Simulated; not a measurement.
# TaRu: computed properties

Computed with DFT PBE, scalar-relativistic, plane waves, PAW.

Plane waves to 420 eV, a k mesh through Γ of 18×18×16 on the computed 2-atom cell and Gaussian smearing (0.10 eV); no spin polarisation.

The structure is relaxed at this level of theory with its symmetry kept, and needn't be the ground state of this composition.

```cif
data_structure
_symmetry_space_group_name_H-M 'P 1'
_symmetry_Int_Tables_number 1
_cell_length_a 3.0593
_cell_length_b 3.0593
_cell_length_c 3.4162
_cell_angle_alpha 90.000
_cell_angle_beta 90.000
_cell_angle_gamma 90.000
_cell_volume 31.97
loop_
_atom_site_label
_atom_site_type_symbol
_atom_site_fract_x
_atom_site_fract_y
_atom_site_fract_z
_atom_site_occupancy
Ta1 Ta 0.50000 0.50000 0.50000 1
Ru1 Ru 0.00000 0.00000 0.00000 1
```

Question: Formation energy from the elements' standard states (uncorrected)?

Answer: -0.308 eV/atom.

Question: Kohn–Sham band gap?

Answer: none (metal).

Question: Density of states at the Fermi level?

Answer: 2.0 states/eV per cell.

Question: Orbital (Löwdin) character within 0.5 eV of the Fermi level?

Answer: Ta 5d 50 %, Ru 4d 41 %, unprojected 4 %.

Question: Bulk modulus?

Answer: 252 GPa.

Question: Its pressure derivative?

Answer: 4.3.

Question: Bader charge by site (e)?

Answer: Ta (1 in the cell) 1.10, Ru (1 in the cell) -1.10.

Spin-orbit coupling is left out, which matters for the bands of heavy elements.

It was relaxed from a cell as deposited in COD. Löwdin shares on free-atom orbitals overweight diffuse shells.

Wall times with 2 atoms in the input, where recorded: PBE single point, 52 s; PBE cell relaxation, 1.9 min. They ran on one thread of Intel Xeon at 2.7 GHz. Launch command: `dft run input.yaml --threads 1 --pin off --max-ram 2560MiB --backend cpu --events-out ev --progress --plain --runs-dir out`. Each time covers all that its run computed. The hosts were shared, so the times are rough. The program was a development build.
